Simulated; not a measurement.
(001) slab cut from the bulk of ReB2, 15 Å of vacuum:

```
CELL_PARAMETERS angstrom
2.88957 0.00000 0.00000
-1.44478 2.50244 0.00000
0.00000 0.00000 29.91253
ATOMIC_POSITIONS crystal
Re 0.33333 0.66667 0.25073
B 0.66667 0.33333 0.30106
B 0.33333 0.66667 0.32504
Re 0.66667 0.33333 0.37537
B 0.33333 0.66667 0.42569
B 0.66667 0.33333 0.44967
Re 0.33333 0.66667 0.50000
B 0.66667 0.33333 0.55033
B 0.33333 0.66667 0.57431
Re 0.66667 0.33333 0.62463
B 0.33333 0.66667 0.67496
B 0.66667 0.33333 0.69894
Re 0.33333 0.66667 0.74927
```

The calculation used DFT PBEsol, scalar-relativistic, plane waves, PAW. Plane waves to 420 eV, a k mesh through Γ of 12×12×1 on the computed 13-atom cell and Gaussian smearing (0.10 eV); no spin polarisation. The cell repeats along c with a dipole correction in the vacuum.

This base run converges in 9 iterations with a largest force of 2.058 eV/Å and a work function of 4.55 eV on the top face.

One setting at a time is then changed, some of them on purpose to poor values; changes count from the base run, energies are extrapolated to zero smearing, atoms stay where they are, a change of functional drops any dispersion correction, and risky runs are capped at 50 to 100 iterations. The slab isn't stoichiometric (Re5B8).

(1) What does each change do? functional LDA; isolated along c; occupations fermi-dirac 0.025 eV; cutoff 700 eV; occupations gaussian 0.01 eV; functional r2SCAN (500 eV); n_extra_bands = 30; functional PBE; occupations methfessel-paxton 0.2 eV.

Spin-orbit coupling is left out, which matters for the bands of heavy elements. The smearing is narrow for a metal on this mesh.

Results:

(1)
```tsv
change	outcome	SCF iterations	ΔE (meV/atom)	Δφ top (eV)	largest force (eV/Å)	largest change of a force (eV/Å)
functional LDA	converged	9		+0.21	2.377	0.319
isolated along c	converged with warnings	9	0.0	0.00	2.058	0.000
occupations fermi-dirac 0.025 eV	converged	9	+0.2	-0.02	2.052	0.014
cutoff 700 eV	converged	9	-2.1	0.00	2.060	0.002
occupations gaussian 0.01 eV	converged	11	+0.2	-0.04	2.040	0.027
functional r2SCAN (500 eV)	converged	9		-0.10	2.017	0.086
n_extra_bands = 30	converged	9	0.0	0.00	2.058	0.000
functional PBE	converged	8		-0.11	1.699	0.359
occupations methfessel-paxton 0.2 eV	converged	9	-0.3	0.00	2.064	0.009
```

Wall-clock times: PBEsol cell relaxation (6 atoms), 9.9 s on 2 threads; PBEsol single point (7 runs, 13 atoms), 23 to 70 s each on one thread; LDA single point (13 atoms), 34 s on one thread; PBE single point (13 atoms), 34 s on one thread; r2SCAN single point (13 atoms), 48 s on one thread. They ran on Intel Xeon 6975P-C (Granite Rapids), where recorded. Launch command of the longest: `dft run input.yaml --threads 1 --pin off --max-ram 3072MiB --backend cpu --events-out ev --progress --plain --runs-dir out`. This isn't a like-for-like benchmark. Some hosts were shared, so the times are rough. The program was a development build.
